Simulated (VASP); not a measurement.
Write the native input for VASP 6.6.1 that does the following.

```
Task                   : single point
Functional             : PBE
Potentials or basis    : VASP PAW PBE potentials, release 64 (Cu, O)
Cutoff                 : 520 eV
k mesh                 : 10 × 10 × 5
Occupations            : fermi-dirac, width 0.05 eV
Spin                   : no spin polarisation
Further INCAR settings : ALGO = Normal; EDIFF = 1e-07; NBANDS = 25
```

The structure of CuO lies in POSCAR:

```
CuO
1.0
    2.3055752800     -1.7296126400      0.0728065900
    2.3157556600      1.7435441000      0.0481486400
   -0.7080927800     -0.0389675500      5.1290691300
Cu O
2 2
Direct
    0.0142532200      0.4796454100      0.0604322300
    0.4708797100      0.1540682100      0.4741201700
    0.5692681500      0.2960328600      0.2639427200
    0.4455989200      0.5702535100      0.7015048700
```

The cell isn't the ideal one: all atoms moved at random, sigma 0.25 Å a component, cell strained at random, sigma 0.03.

The input as run:

INCAR

```
SYSTEM = CuO
PREC = Accurate
ENCUT = 520
EDIFF = 1E-7
ISMEAR = -1
SIGMA = 0.05
LREAL = .False.
LASPH = .True.
NELM = 60
ALGO = Normal
ISIF = 2
LWAVE = .False.
LCHARG = .False.
GGA = PE
NBANDS = 25
```

KPOINTS

```
regular mesh
0
Gamma
  10 10 5
  0 0 0
```

Potentials or basis: VASP PAW PBE potentials, release 64 (Cu, O).

Command:

```sh
$ cat potpaw_PBE.64/Cu/POTCAR potpaw_PBE.64/O/POTCAR > POTCAR
$ mpirun -np 1 vasp_std > vasp.out
```

Results of the run:

The pressure is 93.6 GPa, the largest force is 39.606 eV/Å and the band gap on the k mesh is none (metal or under the smearing width).

Caveat: the cell as given lies far from equilibrium; so large a pressure means that the cell lies far from this level's equilibrium, or that cutoff or potentials fall short; the run has no spin polarisation; semilocal functionals often make such compounds metallic where correlation or magnetic order opens a gap, which also shifts bond lengths; forces of over 1 eV/Å show positions far from the minimum, so gaps and moduli don't describe the material at rest.

It took 3.5 min on 1 thread of AMD EPYC 9R14 (Zen 4), on a shared host, peak memory 0.3 GiB.
